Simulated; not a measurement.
# KPrO2 (R-3m): single point with PBE

Aim: the single point of KPrO2 with PBE.

Program: an electronic-structure code. These are calculated values, not measurements. Logs are shortened: lines on timing, memory, paths and dates and some standing lists are left out, and cuts for length are marked.

## (1) The crystal as given

The structure is trigonal, space group R-3m (No. 166). Conventional cell: a = 3.640 Å, b = 3.640 Å, c = 18.650 Å, α = 90.00°, β = 90.00°, γ = 120.00°. Around Pr (site symmetry -3m) lie 6 O at 2.41 Å. K (site symmetry -3m) is surrounded by 6 O at 2.85 Å. O (site symmetry 3m) is surrounded by 3 Pr at 2.41 Å.

## (2) Single point, PBE, collinear spin, ferromagnetic start

The input, input.yaml:

```yaml
crystal:
  lattice:
    - [1.82, 1.0507774899, 6.2166666667]
    - [-1.82, 1.0507774899, 6.2166666667]
    - [0.0, -2.1015549799, 6.2166666667]
  atoms:
    - { symbol: Pr, position: [0.5, 0.5, 0.5], spin: 3.5 }
    - { symbol: K, position: [0.0, 0.0, 0.0] }
    - { symbol: O, position: [0.77, 0.77, 0.77] }
    - { symbol: O, position: [0.23, 0.23, 0.23] }
hamiltonian:
  xc: pbe
  pseudopotentials: { kind: paw }
magnetization:
  spin_polarized: true
kpoints:
  mp_grid: { grid: [9, 9, 9] }
scf:
  occupations: { method: fermi_dirac, width: 0.05 }
output:
  forces: true
  stress: true
  eigenvalues: true
```

Potentials or basis: built-in PAW.

Launch:

```bash
> dft run input.yaml --threads 2 --pin off --max-ram 5120MiB --backend cpu --events-out ev --progress --plain --runs-dir out
```

What it wrote:

```text
Warning: where this run starts from atoms, the 4f shell of Pr (site 0, from 0) starts with a moment of 2.02 μB, by Hund's first rule and in the place of the 3.50 μB that the deck gives it, the electrons of either spin spread evenly over its orbitals. The first iterations hold it so, then one of them chooses the order of the orbitals in the run's own bands; that SCF has its whole band count from the start. To start from spheres of the given moment, with no order chosen, type scf.initial_density.shell_occupations: []
Warning: RAYON_NUM_THREADS=2 ignored (pool sized by the plan → 2); use --threads N
basis.fft_grid_basis auto: the FFT boxes are laid along the combinations [[1, 0, -1], [0, 1, -1], [0, 0, 1]] of the cell's own vectors, 3.640, 3.640 and 6.562 Å long. The dense box has 25×25×45 points. Along the cell's own vectors, as sized, it would have 45×45×45, 3.24 times as many. Of the 12 symmetry operations that the crystal satisfies within crystal.symmetry.tolerance (time reversal apart; of a slab, those that keep its plane) the dense box along the cell's own vectors carries 12, and the one as laid loses 8 of those. basis.fft_grid_basis: typed keeps the cell's own vectors: state it where this run's energies or levels are differenced outside the engine with another run's, or held beside a run that keeps those vectors.
band count auto-derived: 26 (N_el = 34.0; filled up to band 17; 23 by the electrons, moments and atoms)
Engine: dft, aarch64-unknown-linux-gnu
Pseudopotentials: kind: paw
Pseudopotential: Pr, paw, valence charge 13, recommended cutoff 420 eV (normal), Pr.paw
Pseudopotential: K, paw, valence charge 9, recommended cutoff 420 eV (normal), K.paw
Pseudopotential: O, paw, valence charge 6, recommended cutoff 420 eV (normal), O.paw
Functional definition: PBE
  parameter kappa = 0.804
  parameter beta = 0.06672455060314922
  exchange = pbe_x(kappa = kappa, mu = beta*pi^2/3)
  correlation = pbe_c(beta = beta)
Crystal: 4 atoms, lattice volume = 71.333 Å³
Basis set: ecut = 420 eV, 1371 PW (Γ), FFT grids on a1−a3, a2−a3, a3, exchange–correlation on 50×50×90 points (8 copies of the dense FFT grid, shifted against one another)
Bands: 26, of which v1, the nominal top of the filled ones, is band 17 counted from 1 (16 counted from 0)
Symmetry: 12 space group operations
Space group: R-3m (ITA 166), of the structure as read, at distance tolerance 4.1e-5 Å
Magnetic group: BNS 166.97 (UNI 1327), of the structure as read, at distance tolerance 4.1e-5 Å
k-points: 85 of 729
Non-local potential: Pr, projectors of the file, l = 0: 3, l = 1: 2, l = 2: 2, l = 3: 3
Non-local potential: K, projectors of the file, l = 0: 3, l = 1: 2, l = 2: 2
Non-local potential: O, projectors of the file, l = 0: 2, l = 1: 2, l = 2: 1
PAW form: soft (Blöchl's): semilocal exchange-correlation on the pseudo side does not see the compensation charge
PAW one-centre angular grid: Pr, 590 points (default); XC on 64 Gauss nodes
PAW one-centre angular grid: K, 110 points (default); XC on 64 Gauss nodes
PAW one-centre angular grid: O, 110 points (default); XC on 64 Gauss nodes
Initial density: superposition of atomic densities (chi_scale 0.1, normalization cell, long waves kept (reshape's long-wave potential 0.12 eV rms))
Initial wavefunctions: pseudopotential atomic-orbital guess
Functional: x = pbe(κ = 0.804, μ = 0.2195149727645171), c = pbe(β = 0.06672455060314922)
SCF iter   1: F=—  HF=-9614.670665 eV  |F-HF|=—  |Δ(HF+E_count)|=         —  Δρ=4.84e-2 (↑4.84e-2 ↓4.56e-2)  dr2=4.47e0  dr2_m=3.34e-1  M=2.000 μB ∫|m|=2.160 μB  β_m=0.30  ethr=3.10e-3  ⟨swp⟩=6.1  Hψ=19409  notcnv=0
preconditioner: auto → Kerker (q_TF=auto, 2.411 Å⁻¹)  [metal: Δε(μ)=0.001 eV  Ē_g=10.890 eV  σ=0.050 eV  W_gap=0.01  n_scr=22 (ndim 8)  ℏωp=24.1 eV  f_vac=0.000  D(μ)=13.64/eV (n_scr^D=238)]
spin=Collinear: Kerker preconditioning applied to the charge; magnetization (m = ρ↑ − ρ↓) channel mixes plain (no charge-response kernel on spin).
SCF iter   2: F=—  HF=-9612.917712 eV  |F-HF|=—  |Δ(HF+E_count)|=    1.75e0  Δρ=2.47e-2 (↑2.47e-2 ↓2.34e-2)  dr2=1.06e0  dr2_m=1.81e-1  M=2.000 μB ∫|m|=2.151 μB  β_m=0.41  ethr=3.10e-3  ⟨swp⟩=2.4  Hψ=8380  notcnv=0  defer=232
SCF iter   3: F=—  HF=-9612.584952 eV  |F-HF|=—  |Δ(HF+E_count)|=   3.33e-1  Δρ=1.21e-2 (↑1.21e-2 ↓1.09e-2)  dr2=3.58e-1  dr2_m=4.00e-2  M=2.000 μB ∫|m|=2.167 μB  β_m=0.67  ethr=3.10e-3  ⟨swp⟩=2.7  Hψ=8436  notcnv=0  defer=231
SCF iter   4: F=—  HF=-9612.482679 eV  |F-HF|=—  |Δ(HF+E_count)|=   1.02e-1  Δρ=3.15e-3 (↑2.75e-3 ↓3.15e-3)  dr2=4.96e-2  dr2_m=1.04e-3  M=2.000 μB ∫|m|=2.203 μB  β_m=0.83  ethr=1.05e-3  ⟨swp⟩=2.8  Hψ=9733  notcnv=0  defer=231
SCF iter   5: F=—  HF=-9612.500499 eV  |F-HF|=—  |Δ(HF+E_count)|=   1.78e-2  Δρ=1.50e-3 (↑1.50e-3 ↓8.25e-4)  dr2=9.19e-3  dr2_m=2.37e-4  M=2.000 μB ∫|m|=2.212 μB  β_m=0.92  ethr=1.46e-4  ⟨swp⟩=2.2  Hψ=9320  notcnv=0  defer=231
SCF iter   6: F=—  HF=-9612.503791 eV  |F-HF|=—  |Δ(HF+E_count)|=         —  Δρ=1.46e-2 (↑1.46e-2 ↓5.63e-4)  dr2=2.62e-2  dr2_m=3.52e-2  M=2.000 μB ∫|m|=2.194 μB  β_m=0.92  ethr=2.70e-5  ⟨swp⟩=2.5  Hψ=8522  notcnv=0  defer=231
Mixer restart at iter 6: flushing history
iteration 6: the lowest order of the open f orbitals that was found in this iteration's bands is taken; the next order that was found lies 69 meV over it there
SCF iter   7: F=—  HF=-9612.689885 eV  |F-HF|=—  |Δ(HF+E_count)|=         —  Δρ=2.17e-3 (↑2.17e-3 ↓9.05e-4)  dr2=2.72e-3  dr2_m=7.57e-4  M=2.000 μB ∫|m|=2.182 μB  β_m=0.92  ethr=2.70e-5  ⟨swp⟩=2.6  Hψ=8848  notcnv=0  defer=231
Mixer restart at iter 7: flushing history
SCF iter   8: F=—  HF=-9612.693101 eV  |F-HF|=—  |Δ(HF+E_count)|=         —  Δρ=9.16e-4 (↑9.16e-4 ↓4.75e-4)  dr2=1.71e-3  dr2_m=6.01e-5  M=2.000 μB ∫|m|=2.175 μB  β_m=0.92  ethr=7.99e-6  ⟨swp⟩=2.5  Hψ=7674  notcnv=0  defer=231
Mixer restart at iter 8: flushing history
SCF iter   9: F=—  HF=-9612.693233 eV  |F-HF|=—  |Δ(HF+E_count)|=   1.32e-4  Δρ=7.04e-4 (↑6.11e-4 ↓7.04e-4)  dr2=1.25e-3  dr2_m=7.40e-6  M=2.000 μB ∫|m|=2.173 μB  β_m=0.82  ethr=5.04e-6  ⟨swp⟩=2.0  Hψ=6713  notcnv=0  defer=230
SCF iter  10: F=—  HF=-9612.693073 eV  |F-HF|=—  |Δ(HF+E_count)|=   1.60e-4  Δρ=3.49e-4 (↑3.49e-4 ↓2.34e-4)  dr2=4.78e-4  dr2_m=4.14e-6  M=2.000 μB ∫|m|=2.172 μB  β_m=0.84  ethr=3.67e-6  ⟨swp⟩=2.0  Hψ=5997  notcnv=0  defer=230
SCF iter  11: F=—  HF=-9612.693026 eV  |F-HF|=—  |Δ(HF+E_count)|=   4.64e-5  Δρ=1.48e-4 (↑1.48e-4 ↓1.03e-4)  dr2=1.48e-4  dr2_m=1.18e-6  M=2.000 μB ∫|m|=2.171 μB  β_m=0.89  ethr=1.41e-6  ⟨swp⟩=2.2  Hψ=5436  notcnv=0  defer=230
SCF iter  12: F=—  HF=-9612.693004 eV  |F-HF|=—  |Δ(HF+E_count)|=   2.24e-5  Δρ=6.51e-5 (↑6.51e-5 ↓3.68e-5)  dr2=2.20e-5  dr2_m=3.52e-7  M=2.000 μB ∫|m|=2.170 μB  β_m=0.81  ethr=4.34e-7  ⟨swp⟩=2.0  Hψ=5587  notcnv=0  defer=230
SCF iter  13: F=—  HF=-9612.691931 eV  |F-HF|=—  |Δ(HF+E_count)|=   1.07e-3  Δρ=1.27e-5 (↑1.27e-5 ↓9.81e-6)  dr2=5.94e-7  dr2_m=3.78e-8  M=2.000 μB ∫|m|=2.170 μB  β_m=0.90  ethr=6.48e-8  ⟨swp⟩=2.0  Hψ=7009  notcnv=0  defer=230
SCF iter  14: F=—  HF=-9612.691931 eV  |F-HF|=—  |Δ(HF+E_count)|=   3.09e-8  Δρ=5.36e-6 (↑5.36e-6 ↓2.84e-6)  dr2=6.22e-8  dr2_m=3.88e-9  M=2.000 μB ∫|m|=2.170 μB  β_m=0.95  ethr=1.75e-9  ⟨swp⟩=2.5  Hψ=7064  notcnv=0  defer=230
SCF iter  15: F=-9612.691931 eV  HF=-9612.691931 eV  |F-HF|=6.72e-9  |Δ(HF+E_count)|=   2.53e-8  Δρ=3.45e-6 (↑3.45e-6 ↓1.27e-6)  dr2=1.77e-8  dr2_m=1.23e-9  M=2.000 μB ∫|m|=2.170 μB  ethr=1.83e-10  ⟨swp⟩=5.2  Hψ=17625  notcnv=0
SCF 1 converged in 15 iterations: F = -9612.691931 eV  dr2 = 1.77e-8
the search or the solves at the SCF's close seem to have found levels that the self-consistency loop had missed (the run counts 1). By its estimate they hold under 1e-12 electrons; where the run keeps them, the occupations were computed again with them
SCF converged after 15 iterations
Magnetization: 2.0000 μB (18.0000 up, 16.0000 down)
Absolute magnetization: 2.1692 μB (∫|ρ↑−ρ↓|, with the PAW one-centre terms)
Spin contamination: 0.0091 ħ² per cell (⟨S²⟩ above its minimum at these occupations)
Per-site moments (μB) at R_I (Å): [(1.8895137441115706, 0.994432019287886), (0.002354170489997312, 1.1762041444522775), (-0.03877566417878197, 0.994432019287886), (-0.038775664178781956, 0.9944320192878864)]
Free energy (F): -9612.691931 eV
Harris-Foulkes:  -9612.691931 eV  (|F-HF|=6.72e-9)
Internal energy: -9612.651636 eV  (E = F + TS)
E sigma→0 (E₀):  -9612.671784 eV
Entropy (-TS):   -0.040296 eV (-10.074 meV/atom)
Fermi energy:    10.704701 eV
--- Per-component energies (eV) ---
  E_band       = -89.433219
  E_kinetic    = 951.116440
  E_local      = -1850.146835  (includes V_loc(G=0)·N_el)
  E_nonlocal   = 169.578422
  E_hartree    = 671.335931
  E_xc         = -509.817834
  E_vxc        = -602.992248  (∫ρ·V_xc dr)
  E_paw        = -6740.098282  (= ΣΔE_a)
  E_vpaw       = -99.663902  (= ΣTr[D̂ρ^β])
  E_aug_tail   = 0.004795  (compensation charges beyond the density's cutoff)
  E_ewald      = -2304.624273
  E_smearing   = -0.040296  (= −TS)
  E_closure    = -0.000000  (closes the sum)
  Σ components = -9612.691931   (vs F -9612.691931, Δ=0.00e0)
--- Forces (eV/Å), atoms counted from 1 ---
  atom   1  Pr    -0.00000000     0.00000000    -0.00000000
  atom   2  K      0.00000000     0.00000000    -0.00000000
  atom   3  O      0.00000000     0.00000000    -0.00355048
  atom   4  O     -0.00000000    -0.00000000     0.00355048
  max |Σ_I F_I| component: 4.34e-19 eV/Å
--- Stress (GPa, compression-positive) ---
       -0.110133       0.000000      -0.000000
        0.000000      -0.110133      -0.000000
       -0.000000      -0.000000       0.892012
  P = ⅓ Tr σ = 0.2239 GPa (2.239 kbar)
--- Band table (eV; the first three rows and the last of 170) ---
  k-point 0 ↑: bands = ["-25.3673", "-20.9337", "-9.3200", "-7.5900", "-6.9089", "-6.9089", "-5.3610", "-4.2244", "-4.2164", "-4.2164", "5.3646", "5.7846", "5.7846", "7.0257", "7.2373", "7.2373", "10.2153", "11.0681", "11.0681", "11.3105", "11.4659", "11.4659", "11.5258", "11.6771", "13.5678", "13.5678"]
  k-point 1 ↑: bands = ["-25.3494", "-20.9257", "-9.2340", "-8.1334", "-6.9467", "-6.4371", "-5.4859", "-4.2706", "-4.2419", "-4.2316", "5.5234", "5.8728", "5.9030", "6.9970", "7.0568", "7.2155", "10.2256", "10.9768", "11.0223", "11.2894", "11.3833", "11.4299", "11.4930", "12.0915", "13.4217", "13.8599"]
  k-point 2 ↑: bands = ["-25.3036", "-20.9053", "-9.0859", "-8.7352", "-7.0403", "-6.1599", "-5.6167", "-4.3866", "-4.2698", "-4.2638", "5.7541", "6.0646", "6.1950", "6.6265", "7.1895", "7.1926", "10.2621", "10.8085", "10.8978", "11.2819", "11.2940", "11.3715", "11.4459", "12.7167", "13.1808", "14.4608"]
  k-point 84 ↓: bands = ["-24.4580", "-20.9249", "-8.9273", "-8.0675", "-6.2663", "-5.9645", "-5.0131", "-4.2664", "-4.2359", "-4.2292", "5.7599", "5.9125", "5.9313", "6.7054", "7.1322", "7.2288", "12.0506", "12.0590", "12.0758", "12.1620", "12.4359", "12.7122", "12.7731", "13.1498", "13.6024", "14.0666"]
```

Run time: 19 s. Hardware: 2 threads of Arm Neoverse V2, shared host; peak memory 0.49 GiB.

What came out:

```yaml
Free_energy: -9612.6919 eV
Pressure: 0.2 GPa
Band_gap_on_the_k_mesh: none (metal or under the smearing width)
Net_moment: 2.00 μB per cell
Absolute_moment: 2.17 μB per cell
Site_moments: Pr +1.89; K +0.00; O -0.04 μB
```

Levels at points of the mesh, in eV from the Fermi level:
Spin up:
```csv
k point,band 16,band 17,band 18,band 19,band 20,band 21
"(0.00, 0.00, 0.00)",-3.47,-0.49,0.36,0.36,0.61,0.76
```
Spin down:
```csv
k point,band 14,band 15,band 16,band 17,band 18,band 19
"(0.00, 0.00, 0.00)",-3.66,-3.39,-3.39,1.08,1.38,1.38
```

Caveat: the magnetic or orbital state may not be the lowest; the pressure holds a Pulay correction of +0.4 GPa for the finite cutoff; spin-orbit coupling is left out, which moves the levels of the heavy elements; without U or exact exchange the f levels are misplaced, which can close gaps and shift moments and volumes. With open d or f shells a metallic result of PBE can be an artefact of self-interaction; +U or a hybrid may open a gap.
